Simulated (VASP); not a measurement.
## ZrCl in VASP: the effect of strain

Crystal: ZrCl.

```xyz
4
Lattice="1.7050 0.9844 8.5312 -1.7050 0.9844 8.5312 0.0000 -1.9688 8.5312" Properties=species:S:1:pos:R:3 pbc="T T T"
Zr    0.0000    0.0000   22.3279
Zr    0.0000    0.0000    3.2657
Cl    0.0000    0.0000   16.1035
Cl    0.0000    0.0000    9.4901
```

The cell isn't the ideal one: strain = -0.04.

Alike in all runs:

```yaml
Program: VASP 6.6.1
Task: single point
Functional: PBE
Potentials_or_basis: VASP PAW PBE potentials, release 64 (Zr_sv, Cl)
Cutoff: 520 eV
k_mesh: 7 × 7 × 7
Occupations: fermi-dirac, width 0.05 eV
Spin: no spin polarisation
Strain_kind: uniaxial_z
Further_INCAR_settings: ALGO = Normal; EDIFF = 1e-06
```

Problem. One run gave: pressure 4.2 GPa; largest force 6.59 eV/Å. Which strain did it use?
A. -0.01
B. 0.04
C. -0.02
D. 0.02
E. -0.04

Solution. E.

```csv
strain,pressure (GPa),largest force (eV/Å)
-0.04,4.2,6.59
-0.02,2.1,6.03
-0.01,1.1,5.76
0,0.2,5.49
0.01,-0.6,5.23
0.02,-1.4,4.97
0.04,-2.9,4.47
```

Caveats: forces of over 1 eV/Å show positions far from the minimum, so gaps and moduli don't describe the material at rest.

Timing: 6 timed runs behind this (PBE single point; inputs of 4 atoms) needed 6.7 to 7.4 min of wall time each (median 7.2 min), on one MPI rank of AMD EPYC 9R45 (Zen 5). Launch command: `mpirun -np 1 vasp_std > vasp.out`. The hosts were shared with other jobs.
